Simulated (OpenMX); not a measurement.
# CoS under changes of volume

One of the cells (16.782 Å³/atom); the others are scaled copies at fixed shape and fractional positions:

```xyz
4
Lattice="3.6474 0.0000 0.0000 0.0000 3.6474 0.0000 0.0000 0.0000 5.0461" Properties=species:S:1:pos:R:3 pbc="T T T"
Co    1.8237    1.8237    0.0000
Co    0.0000    0.0000    0.0000
S     0.0000    1.8237    1.1854
S     1.8237    0.0000    3.8607
```

Measurements of this composition are mostly on another form, of space group No. 194.

| Property | Result |
| --- | --- |
| Program | OpenMX 3.8.5 |
| Functional | PBE |
| Potentials or basis | OpenMX 2013 PBE set, Co6.0H-s3p2d2, S7.0-s2p2d1f1, fixed grid of 49 × 49 × 70 points |
| k mesh | 7 × 7 × 7 |
| Occupations | fermi-dirac, width 0.05 eV |
| Spin | collinear spin, ferromagnetic start |
| Starting moments | [2.0, 2.0, 0.0, 0.0] μB |

```csv
volume (Å³/atom),energy over the lowest point (meV/atom),moment (μB per cell),largest force (eV/Å)
15.466,?,?,?
15.795,67.42,0.93,1.834
16.124,42.41,0.95,1.466
16.782,10.83,0.98,0.801
17.111,3.09,0.99,0.501
17.441,0.00,1.01,0.222
```

Task: What does the run at 15.466 Å³/atom give?

Result: Energy over the lowest point 99.41 meV/atom; moment 0.92 μB per cell; largest force 2.233 eV/Å.

Worked out: A Birch-Murnaghan fit of order 3 (a polynomial in V^(-2/3)) to the other rows has its minimum at 17.51 Å³/atom, just outside them, with B0 = V·E''(V) = 107 GPa and B' = 4.4 at fixed shape and positions, which overstates the stiffness. It gives 99.49 meV/atom at 15.466 Å³/atom, against the run's 99.41. A straight line through the other rows of the moment, of slope 0.0466 μB per Å³/atom, extrapolates to 0.92 μB, against the run's 0.92.

Energies are extrapolated to zero smearing.

Caveats: the basis of atomic orbitals isn't converged, which shifts pressures, moduli and gaps; forces of over 1 eV/Å show positions far from the minimum, so gaps and moduli don't describe the material at rest (some runs).

Run times: 6 timed runs behind this (PBE single point; inputs of 4 atoms) needed 8.2 to 9.2 min of wall time each (median 8.6 min), on one thread of Arm Neoverse V2. Launch command: `openmx CoS.dat -nt 1 > CoS.std`. The hosts were shared with other jobs.
